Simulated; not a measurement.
Pa: band structure with PBEsol

The system is Pa.

```xyz
1
Lattice="-1.9625 1.9625 1.6190 1.9625 -1.9625 1.6190 1.9625 1.9625 -1.6190" Properties=species:S:1:pos:R:3 pbc="T T T"
Pa    0.0000    0.0000    0.0000
```

```
Program             : unnamed code
Task                : band structure
Functional          : PBEsol
Potentials or basis : all-electron PAW datasets made for the crystal
Cutoff              : 300 eV (chosen from the basis error)
k mesh              : 11 × 11 × 11
Occupations         : fermi-dirac, width 0.05 eV
Spin                : no spin polarisation
```

| Property | Result |
| --- | --- |
| Pressure | -6.0 GPa |
| Band gap along the path | none (metal or under the smearing width) |

Stress tensor (GPa, compression positive):
```
-4.99  0.00  0.00
 0.00 -4.99  0.00
 0.00  0.00 -8.09
```

Levels at the corners of the path, in eV from the Fermi level:
| point | band 4 | band 5 | band 6 | band 7 | band 8 | band 9 |
| --- | --- | --- | --- | --- | --- | --- |
| Γ | -16.10 | -4.66 | -0.35 | -0.35 | -0.15 | 0.58 |
| X | -16.31 | -3.08 | -0.47 | 0.23 | 1.12 | 1.16 |
| M | -17.81 | -4.02 | -3.34 | 0.49 | 1.12 | 1.12 |
| Γ | -16.10 | -4.66 | -0.35 | -0.35 | -0.15 | 0.58 |
| Z | -18.32 | -3.77 | -2.10 | 0.40 | 1.02 | 1.02 |
| P | -18.32 | 0.07 | 0.07 | 0.58 | 0.74 | 1.35 |
| N | -16.96 | -3.54 | -1.92 | 0.07 | 0.88 | 0.94 |
| Z1 | -18.32 | -3.77 | -2.10 | 0.40 | 1.02 | 1.02 |

Wall time 13 s on 2 threads of Intel(R) Xeon(R) Platinum 8375C CPU @ 2.90GHz (Ice Lake), on a shared host, peak memory 0.45 GiB.

Caveat: an open f shell can end in a state above the lowest; spin-orbit coupling is left out, which moves the levels of the heavy elements.
